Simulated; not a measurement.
# ZnSiP2 (I-42d): relaxation of cell and atoms with PBE

Aim: the relaxation of cell and atoms of ZnSiP2 with PBE.

All numbers are computed with an electronic-structure code; they aren't measurements. Logs are shortened: lines on timing, memory, paths and dates and some standing lists are left out, and cuts for length are marked.

**1. The structure**

The structure is tetragonal, space group I-42d (No. 122). The conventional cell has a = 5.373 Å, b = 5.373 Å, c = 10.460 Å, α = 90.00°, β = 90.00°, γ = 90.00°. Zn (site symmetry -4) has 4 P at 2.36 Å as nearest neighbours. Around P (site symmetry 2) lie 2 Si at 2.25 Å and 2 Zn at 2.36 Å. Around Si (site symmetry -4) lie 4 P at 2.25 Å.

The cell is a database's computed one.

**2. Relaxation of cell and atoms, PBE**

input.yaml

```yaml
crystal:
  lattice:
    - [-2.6867032364, 2.6867032364, 5.2300306318]
    - [2.6867032364, -2.6867032364, 5.2300306318]
    - [2.6867032364, 2.6867032364, -5.2300306318]
  atoms:
    - { symbol: Zn, position: [0.75, 0.25, 0.5] }
    - { symbol: Zn, position: [0.0, 0.0, 0.0] }
    - { symbol: P, position: [0.1423012, 0.625, 0.0173012] }
    - { symbol: P, position: [0.6076988, 0.125, 0.9826988] }
    - { symbol: P, position: [0.875, 0.8576988, 0.4826988] }
    - { symbol: P, position: [0.375, 0.3923012, 0.5173012] }
    - { symbol: Si, position: [0.25, 0.75, 0.5] }
    - { symbol: Si, position: [0.5, 0.5, 0.0] }
hamiltonian:
  xc: pbe
  pseudopotentials: { kind: paw }
kpoints:
  mp_grid: { grid: [7, 7, 7] }
scf:
  occupations: { method: fermi_dirac, width: 0.05 }
output:
  forces: true
  stress: true
  eigenvalues: true
  write_density: true
  write_potential: true
  elf: true
  volumetric_format: npy
relax:
  f_tol: 0.01
  max_steps: 40
  cell: { stress_tol: 0.05 }
```

Potentials or basis: built-in PAW.

On the command line:

```bash
$ dft run input.yaml --threads 4 --pin off --max-ram 11264MiB --backend cpu --events-out ev --progress --plain --runs-dir out
```

Standard output:

```text
Warning: RAYON_NUM_THREADS=4 ignored (pool sized by the plan → 4); use --threads N
Engine: dft, aarch64-unknown-linux-gnu
Pseudopotentials: kind: paw
Pseudopotential: Zn, paw, valence charge 12, recommended cutoff 420 eV (normal), Zn.paw
Pseudopotential: P, paw, valence charge 5, recommended cutoff 420 eV (normal), P.paw
Pseudopotential: Si, paw, valence charge 4, recommended cutoff 420 eV (normal), Si.paw
Functional definition: PBE
  parameter kappa = 0.804
  parameter beta = 0.06672455060314922
  exchange = pbe_x(kappa = kappa, mu = beta*pi^2/3)
  correlation = pbe_c(beta = beta)
Crystal: 8 atoms, lattice volume = 151.009 Å³
Basis set: ecut = 420 eV, 2921 PW (Γ), exchange–correlation on 90×90×90 points (8 copies of the dense FFT grid, shifted against one another)
Bands: 34, of which v1, the nominal top of the filled ones, is band 26 counted from 1 (25 counted from 0)
Symmetry: 8 space group operations
Space group: I-42d (ITA 122), of the structure as read, at distance tolerance 5.3e-5 Å
k-points: 40 of 343 (time reversal used)
Non-local potential: Zn, projectors of the file, l = 0: 2, l = 1: 2, l = 2: 3, l = 3: 1
Non-local potential: P, projectors of the file, l = 0: 2, l = 1: 2, l = 2: 2
Non-local potential: Si, projectors of the file, l = 0: 2, l = 1: 2, l = 2: 2
PAW form: soft (Blöchl's): semilocal exchange-correlation on the pseudo side does not see the compensation charge
PAW one-centre angular grid: Zn, 590 points (default); XC on 64 Gauss nodes
PAW one-centre angular grid: P, 110 points (default); XC on 64 Gauss nodes
PAW one-centre angular grid: Si, 110 points (default); XC on 64 Gauss nodes
Initial density: superposition of atomic densities (neutral atoms: chi_scale 0, normalization atom), corrected by the library's trained network
Initial wavefunctions: pseudopotential atomic-orbital guess
Functional: x = pbe(κ = 0.804, μ = 0.2195149727645171), c = pbe(β = 0.06672455060314922)
SCF iter   1: F=—  HF=-10935.048199 eV  |F-HF|=—  |Δ(HF+E_count)|=         —  Δρ=1.01e-3  dr2=1.00e-3  ethr=1.77e-3  ⟨swp⟩=9.6  Hψ=7970  notcnv=0
preconditioner: auto → Resta (q_TF=auto, 2.284 Å⁻¹)  ε∞=6.4  [insulator: Δε(μ)=1.313 eV  Ē_g=9.344 eV  σ=0.050 eV  W_gap=1.00  n_scr=30 (ndim 8)  ℏωp=21.8 eV  f_vac=0.000  D(μ)=0.00/eV (n_scr^D=0)  ε∞_Penn≈6.4]
SCF iter   2: F=—  HF=-10935.046185 eV  |F-HF|=—  |Δ(HF+E_count)|=   2.01e-3  Δρ=5.96e-4  dr2=3.30e-4  ethr=1.93e-6  ⟨swp⟩=3.0  Hψ=3143  notcnv=0  defer=57
SCF iter   3: F=—  HF=-10935.046294 eV  |F-HF|=—  |Δ(HF+E_count)|=   1.09e-4  Δρ=1.37e-4  dr2=3.48e-5  ethr=6.34e-7  ⟨swp⟩=2.0  Hψ=2300  notcnv=0  defer=57
SCF iter   4: F=—  HF=-10935.046322 eV  |F-HF|=—  |Δ(HF+E_count)|=   2.73e-5  Δρ=6.29e-5  dr2=7.58e-6  ethr=6.70e-8  ⟨swp⟩=2.8  Hψ=2309  notcnv=0  defer=57
SCF iter   5: F=—  HF=-10935.046322 eV  |F-HF|=—  |Δ(HF+E_count)|=   7.67e-7  Δρ=5.93e-5  dr2=4.23e-6  ethr=1.46e-8  ⟨swp⟩=2.0  Hψ=2189  notcnv=0  defer=57
SCF iter   6: F=—  HF=-10935.046322 eV  |F-HF|=—  |Δ(HF+E_count)|=   7.03e-7  Δρ=9.13e-6  dr2=1.42e-7  ethr=8.14e-9  ⟨swp⟩=2.0  Hψ=2151  notcnv=0  defer=57
SCF iter   7: F=-10935.046322 eV  HF=-10935.046322 eV  |F-HF|=9.06e-9  |Δ(HF+E_count)|=   1.30e-7  Δρ=2.22e-6  dr2=8.00e-9  ethr=1.92e-10  ⟨swp⟩=15.8  Hψ=11084  notcnv=0
SCF 1 converged in 7 iterations: F = -10935.046322 eV  dr2 = 8.00e-9
relax step   1: F+E_penalty+E_count = -10935.04632174 eV  Δ(F+E_penalty+E_count) = +0.000e0 eV  max|allowed force component| = 5.415e-2 eV/Å  Δτ_max = 0.0000 Å  P = +2.204 GPa  Ω = 151.009 Å³  (7 SCF iters, dr2 threshold 1.00e-7 eV, accepted)
Crystal: 8 atoms, lattice volume = 153.409 Å³
Basis set: ecut = 420 eV, 2977 PW (Γ), exchange–correlation on 90×90×90 points (8 copies of the dense FFT grid, shifted against one another)
Initial density: handed on by an earlier stage of this run
Initial wavefunctions: those handed on with the density
iter 1 solved again at ethr=5.09e-6 eV; its pass at ethr=3.10e-3 eV (dr2=2.65e-3 eV) is discarded
[... 17 lines left out ...]
SCF iter   5: F=-10935.070219 eV  HF=-10935.070218 eV  |F-HF|=2.65e-7  |Δ(HF+E_count)|=   3.51e-6  Δρ=1.01e-5  dr2=1.70e-7  ethr=1.54e-9  ⟨swp⟩=11.9  Hψ=12003  notcnv=0
SCF 3 converged in 5 iterations: F = -10935.070219 eV  dr2 = 1.70e-7
relax step   3: F+E_penalty+E_count = -10935.07021852 eV  Δ(F+E_penalty+E_count) = -2.635e-3 eV  max|allowed force component| = 2.758e-3 eV/Å  Δτ_max = 0.0003 Å  P = +0.031 GPa  Ω = 154.655 Å³  energy of the carried Pulay correction = -1.047e-3 eV  (5 SCF iters, dr2 threshold 8.00e-7 eV, accepted)
Initial wavefunctions: pseudopotential atomic-orbital guess (no wavefunctions were taken with the density)
iter 1 solved again at ethr=1.09e-7 eV; its pass at ethr=3.10e-3 eV (dr2=5.68e-5 eV) is discarded
SCF iter   1: F=—  HF=-10935.069906 eV  |F-HF|=—  |Δ(HF+E_count)|=         —  Δρ=2.30e-4  dr2=2.06e-6  ethr=1.09e-7  ⟨swp⟩=4.0  Hψ=12281  notcnv=0
preconditioner: auto → Resta (q_TF=auto, 2.275 Å⁻¹)  ε∞=6.4  [insulator: Δε(μ)=1.355 eV  Ē_g=9.242 eV  σ=0.050 eV  W_gap=1.00  n_scr=30 (ndim 8)  ℏωp=21.5 eV  f_vac=0.000  D(μ)=0.00/eV (n_scr^D=0)  ε∞_Penn≈6.4]
SCF iter   2: F=—  HF=-10935.070957 eV  |F-HF|=—  |Δ(HF+E_count)|=   1.05e-3  Δρ=1.21e-4  dr2=1.39e-6  ethr=3.96e-9  ⟨swp⟩=2.0  Hψ=2275  notcnv=0
SCF iter   3: F=—  HF=-10935.071272 eV  |F-HF|=—  |Δ(HF+E_count)|=   3.15e-4  Δρ=3.53e-5  dr2=1.33e-7  ethr=2.67e-9  ⟨swp⟩=2.1  Hψ=2251  notcnv=0
SCF iter   4: F=—  HF=-10935.071302 eV  |F-HF|=—  |Δ(HF+E_count)|=   2.96e-5  Δρ=3.14e-6  dr2=8.42e-9  ethr=2.55e-10  ⟨swp⟩=2.0  Hψ=2263  notcnv=0
SCF iter   5: F=—  HF=-10935.071302 eV  |F-HF|=—  |Δ(HF+E_count)|=   1.42e-7  Δρ=1.29e-6  dr2=3.04e-9  ethr=1.62e-11  ⟨swp⟩=2.0  Hψ=2388  notcnv=0
SCF iter   6: F=—  HF=-10935.071302 eV  |F-HF|=—  |Δ(HF+E_count)|=   8.63e-9  Δρ=4.01e-7  dr2=2.48e-10  ethr=5.85e-12  ⟨swp⟩=2.0  Hψ=2396  notcnv=0
SCF iter   7: F=-10935.071302 eV  HF=-10935.071302 eV  |F-HF|=5.46e-11  |Δ(HF+E_count)|=   1.97e-9  Δρ=1.15e-7  dr2=1.71e-11  ethr=1.00e-12  ⟨swp⟩=8.3  Hψ=7844  notcnv=0
SCF 4 converged in 7 iterations: F = -10935.071302 eV  dr2 = 1.71e-11
relax step   4: F+E_penalty+E_count = -10935.07130202 eV  Δ(F+E_penalty+E_count) = -1.083e-3 eV  max|allowed force component| = 2.683e-3 eV/Å  Δτ_max = 0.0000 Å  P = +0.037 GPa  Ω = 154.655 Å³  stress off target by 4.00e-2 GPa  SCF on the basis re-selected at this cell (its energy is not comparable with the rows above)  (7 SCF iters)
basis re-selected at this cell: Δ(F+E_penalty+E_count) = -1.083e-3 eV, ΔP = +0.006 GPa vs the last step (what re-selecting the basis moved, of the pressure what is left beyond the Pulay correction that the steps carried, after the strain that the cell walked since its last selection, with what the two solves' SCF thresholds leave and, on support functions, any second-order correction that the steps lacked; it is no measure of the basis error at this ecutwfc). This SCF's stress stands 4.00e-2 GPa from its target on what of the cell is left free (relax.cell.stress_tol is 5.00e-2 GPa) and its largest allowed force component is 2.68e-3 eV/Å (relax.f_tol is 1.00e-2 eV/Å): within both
SCF converged after 7 iterations
Free energy (F): -10935.071302 eV
Harris-Foulkes:  -10935.071302 eV  (|F-HF|=5.46e-11)
Internal energy: -10935.071302 eV  (E = F + TS)
E sigma→0 (E₀):  -10935.071302 eV
Entropy (-TS):   -0.000000 eV (-0.000 meV/atom)
Fermi energy:    7.267699 eV
--- Per-component energies (eV) ---
  E_band       = 44.205703
  E_kinetic    = 625.469653
  E_local      = -4516.220256  (includes V_loc(G=0)·N_el)
  E_nonlocal   = 1407.942537
  E_hartree    = 1894.416103
  E_xc         = -632.751928
  E_vxc        = -443.043470  (∫ρ·V_xc dr)
  E_paw        = -6952.701155  (= ΣΔE_a)
  E_vpaw       = -818.774210  (= ΣTr[D̂ρ^β])
  E_aug_tail   = -0.000703  (compensation charges beyond the density's cutoff)
  E_ewald      = -2761.225552
  E_smearing   = -0.000000  (= −TS)
  E_closure    = -0.000000  (closes the sum)
  Σ components = -10935.071302   (vs F -10935.071302, Δ=0.00e0)
--- Forces (eV/Å), atoms counted from 1 ---
  atom   1  Zn    -0.00000000    -0.00000000     0.00000000
  atom   2  Zn    -0.00000000     0.00000000     0.00000000
  atom   3  P     -0.00000000     0.00268252     0.00000000
  atom   4  P      0.00000000    -0.00268252     0.00000000
  atom   5  P     -0.00268252     0.00000000     0.00000000
  atom   6  P      0.00268252     0.00000000     0.00000000
  atom   7  Si     0.00000000     0.00000000     0.00000000
  atom   8  Si     0.00000000    -0.00000000     0.00000000
  max |Σ_I F_I| component: 6.25e-17 eV/Å
--- Stress (GPa, compression-positive) ---
        0.035710       0.000000       0.000000
        0.000000       0.035710      -0.000000
        0.000000      -0.000000       0.039997
  P = ⅓ Tr σ = 0.0371 GPa (0.371 kbar)
--- Band table (eV; the first three rows and the last of 40) ---
  k-point 0: bands = ["-6.2984", "-3.4364", "-3.4311", "-3.4311", "-1.9106", "-0.1003", "-0.0468", "-0.0468", "-0.0311", "0.0852", "0.1070", "0.1090", "0.2189", "0.2270", "0.2270", "0.4173", "1.9394", "2.3409", "2.3409", "2.6510", "3.1663", "4.3217", "4.3217", "6.4709", "6.4709", "6.6008", "7.9559", "8.5109", "9.0208", "9.8831", "9.8831", "10.0699", "11.3946", "11.3946"]
  k-point 1: bands = ["-6.1591", "-3.7144", "-3.5785", "-3.4460", "-1.6621", "-0.1934", "-0.0890", "-0.0495", "-0.0081", "0.0420", "0.0635", "0.1390", "0.1609", "0.2421", "0.2654", "0.5232", "1.8253", "2.4263", "2.4749", "3.0427", "3.1818", "4.2448", "4.5553", "5.4015", "6.1188", "6.4142", "8.3091", "9.4056", "9.5050", "9.8896", "10.2061", "10.6262", "10.9104", "10.9755"]
  k-point 2: bands = ["-5.7695", "-4.2134", "-3.8413", "-3.5531", "-1.1938", "-0.3526", "-0.0803", "-0.0536", "0.0097", "0.0173", "0.0368", "0.1082", "0.1566", "0.1992", "0.2917", "0.3777", "1.4876", "2.2040", "3.2498", "3.4011", "3.9640", "3.9858", "4.8064", "5.0139", "5.4923", "6.2518", "8.7814", "9.3877", "9.5982", "10.3631", "10.5569", "10.7202", "11.2307", "11.2656"]
  k-point 39: bands = ["-5.3090", "-5.2679", "-3.6594", "-3.4668", "-0.6634", "-0.6105", "-0.0708", "-0.0468", "-0.0064", "0.0151", "0.0706", "0.1016", "0.1375", "0.1712", "0.3714", "0.6679", "2.5993", "2.6067", "2.9903", "3.1733", "4.0846", "4.4154", "4.5887", "5.0597", "5.2448", "5.6398", "8.0081", "8.4299", "8.6806", "8.7397", "9.5502", "9.6154", "10.6097", "10.6594"]
--- Relaxed structure (3 steps of the walk, 3 accepted, 1 SCFs on fresh bases) ---
  F+E_penalty+E_count = -10935.07130202 eV   max|allowed force component| = 2.683e-3 eV/Å   (the final SCF, on the basis selected at the relaxed cell)
  cell:  # Å, volume = 154.6549 Å³
    - [-2.7089155528613054, 2.7089155528613054, 5.268811337101149]
    - [2.7089155528613054, -2.7089155528613054, 5.268811337101149]
    - [2.7089155528613054, 2.7089155528613054, -5.268811337101149]
  atoms:
    - { symbol: Zn, position: [0.7500000000000001, 0.24999999999999994, 0.5000000000000001] }
    - { symbol: Zn, position: [2.5221481428351183e-21, -1.2610740714174645e-21, 1.2610740714176861e-21] }
    - { symbol: P, position: [0.14224890258202813, 0.625, 0.017248902582028186] }
    - { symbol: P, position: [0.6077510974179717, 0.12499999999999992, 0.9827510974179716] }
    - { symbol: P, position: [0.8750000000000001, 0.8577510974179718, 0.48275109741797173] }
    - { symbol: P, position: [0.37500000000000006, 0.3922489025820282, 0.5172489025820283] }
    - { symbol: Si, position: [0.24999999999999994, 0.7500000000000001, 0.5000000000000001] }
    - { symbol: Si, position: [0.49999999999999994, 0.49999999999999994, 1.2610740714164666e-21] }
```

It took 29 s on 4 threads of Arm Neoverse V1, shared host; peak memory 0.49 GiB.

Results:

- Free energy: -10935.0713 eV
- Relaxed volume: 19.33 Å³/atom
- Relaxed cell: a = 6.514 Å, b = 6.514 Å, c = 6.514 Å, α = 130.86°, β = 130.86°, γ = 72.04°
- Space group after relaxing (to 0.05 Å): I-42d (No. 122)
- Energy gained by relaxing: 3.1 meV/atom
- Ionic steps: 4
- Pressure after relaxing: 0.0 GPa
- Band gap on the k mesh: 1.36 eV, direct

Forces in eV/Å, atoms in the order of the input:
```
Zn   0.000  0.000  0.000
Zn   0.000  0.000  0.000
P    0.000  0.003  0.000
P    0.000 -0.003  0.000
P   -0.003  0.000  0.000
P    0.003  0.000  0.000
Si   0.000  0.000  0.000
Si   0.000  0.000  0.000
```

The path:
```
step  energy change (eV)  largest force (eV/Å)  volume (Å³)
   1              0.0000                0.0541       151.01
   2             -0.0213                0.0119       153.41
   3             -0.0239                0.0028       154.65
   4             -0.0250                0.0027       154.65
```

Final structure:
```yaml
crystal:
  lattice:
    - [-2.70892, 2.70892, 5.26881]
    - [2.70892, -2.70892, 5.26881]
    - [2.70892, 2.70892, -5.26881]
  atoms:
    - { symbol: Zn, position: [0.75000, 0.25000, 0.50000] }
    - { symbol: Zn, position: [0.00000, 0.00000, 0.00000] }
    - { symbol: P, position: [0.14225, 0.62500, 0.01725] }
    - { symbol: P, position: [0.60775, 0.12500, 0.98275] }
    - { symbol: P, position: [0.87500, 0.85775, 0.48275] }
    - { symbol: P, position: [0.37500, 0.39225, 0.51725] }
    - { symbol: Si, position: [0.25000, 0.75000, 0.50000] }
    - { symbol: Si, position: [0.50000, 0.50000, 0.00000] }
```

Levels at points of the mesh, in eV from the valence-band top:
```csv
k point,band 23,band 24,band 25,band 26,band 27,band 28,band 29,band 30
"(0.00, 0.00, 0.00)",-2.28,-0.13,-0.13,0.00,1.36,1.91,2.42,3.28
```

Caveat: odd divisions of the mesh miss points on the zone boundary, where band edges often lie, so the gap on the mesh can be too wide; the plane-wave basis is chosen anew once the cell has moved, so the energies of steps on either side of that aren't comparable. As with any semilocal functional, this PBE gap is likely too small.
